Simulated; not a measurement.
The calculation used an electronic-structure code, DFT PBE, scalar-relativistic, plane waves, PAW. Settings: cutoff 420 eV, Γ-centred meshes spaced at most about 0.3 Å⁻¹, and about 0.25 Å⁻¹ or finer for metals (2π included), Gaussian smearing. Spin is collinear.

Temperature and zero-point effects are left out.

Compare these two cells of AlCo, each relaxed at this level.

A. (parallel moments up to 0.8 μB)

```
CELL_PARAMETERS angstrom
2.61674 0.00000 0.00000
0.00000 3.79962 0.00000
0.00000 0.00000 5.16062
ATOMIC_POSITIONS crystal
Al 0.50000 0.00000 0.23886
Al 0.50000 0.00000 0.76114
Co 0.00000 0.50000 0.00000
Co 0.50000 0.50000 0.50000
```

B. (parallel moments up to 0.7 μB)

```
CELL_PARAMETERS angstrom
2.73560 0.00000 0.00000
-1.36780 2.36910 0.00000
0.00000 0.00000 3.79617
ATOMIC_POSITIONS crystal
Al 0.66667 0.33333 0.00000
Co 0.00000 0.00000 0.50000
```

Question: Which would you expect to be lower, and how large is the difference?

Answer: B is lower, by 245 meV/atom. A has space group Pmmm (No. 47), 12.8 Å³/atom and no gap on its mesh; B has Al and Co ordered on hcp sites, space group P-6m2 (No. 187), 12.3 Å³/atom and no gap. Counting all near atoms (those within 1.25 times the shortest distance at each site; a plus sign parts nearer from farther groups; a slash parts the counts of unlike sites), A has Al 10, Co 4+2+4/10+4 and B has Al 6+6, Co 6+6. The denser one is the lower, and pressure would at first widen the difference. In A, around Al lie 2 Co at 2.33 Å, 1 Al at 2.47 Å, 4 Co at 2.62 Å and 3 Al at 2.62–2.70 Å; Co on its first site is surrounded by 8 Al at 2.62 Å, 2 Co at 2.62 Å and 4 Co at 2.89 Å; Co on its second site is surrounded by 4 Al at 2.33 Å, 2 Co at 2.62 Å and 4 Co at 2.89 Å. In B, around Al lie 6 Co at 2.47 Å and 6 Al at 2.74 Å; Co is surrounded by 6 Al at 2.47 Å and 6 Co at 2.74 Å. Both come from invented guesses. The lowest form computed isn't among them: it has the caesium chloride type, space group Pm-3m (No. 221), 11.6 Å³/atom, is reached from a Materials Project cell and lies 265 meV/atom below the best shown.

Another magnetic order may lie lower. Cells relaxed within their symmetry can be saddle points. Some structure types and database cells were kept out of the candidates from the start, so a known form may be missing.
